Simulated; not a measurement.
Bulk crystal (InSb) after relaxation:

```yaml
crystal:
  lattice:
    - [2.33986, -4.05304, 0.00000]
    - [2.33986, 4.05304, 0.00000]
    - [0.00000, 0.00000, 7.70059]
  atoms:
    - { symbol: In, position: [0.33329, 0.66671, 0.48788] }
    - { symbol: In, position: [0.66671, 0.33329, 0.98788] }
    - { symbol: Sb, position: [0.33338, 0.66662, 0.86212] }
    - { symbol: Sb, position: [0.66662, 0.33338, 0.36212] }
```

Miller indices refer to the conventional cell of Cmc2_1 (No. 36), a = 4.680 Å, b = 8.106 Å, c = 7.701 Å, α = 90.00°, β = 90.00°, γ = 90.00°.

Level of theory: DFT PBE, scalar-relativistic, plane waves, PAW. Cutoff 420 eV, Gaussian smearing of 0.10 eV, no spin polarisation. A dipole correction acts along the normal.

The slab's middle planes relax by over 3 % too, so it holds no bulk-like region. On relaxing, some neighbouring planes pass each other, so their spacing turns negative.

A relaxed slab with low-index faces, about a nanometre thick, has these properties:

For this slab, the surface energy (mean of both faces) is 0.66 J/m², the work function is 3.61 eV (top), 4.91 eV (bottom) and the dipole of the slab along +c, per cell is 0.29 e·Å.

Q: Which low-index plane was cut, and which atoms end it?

A: The (021) plane, with In in the top plane and Sb in the bottom one as cut, before relaxation. The planes from bottom to top: Sb, Sb, In, In, Sb, Sb, In, In, Sb, Sb, In, In, Sb, Sb, In, In.

Spin-orbit coupling is left out, which matters for the bands of heavy elements.

The reference crystal is a form of InSb, which isn't its usual structure.

Wall-clock times, where recorded: PBE cell relaxation (4 atoms), 2.7 min on one thread of Intel Xeon Platinum 8488C (Sapphire Rapids); PBE single point (2 runs, 4 to 16 atoms), 81 s to 7.7 min each on 2 threads of Intel Xeon at 2.5 GHz (Skylake/Cascade Lake); PBE relaxation (16 atoms), 61 min on 2 threads of Intel Xeon at 2.5 GHz (Skylake/Cascade Lake). This isn't a like-for-like benchmark. The hosts were shared, so the times are rough. The program was a development build.
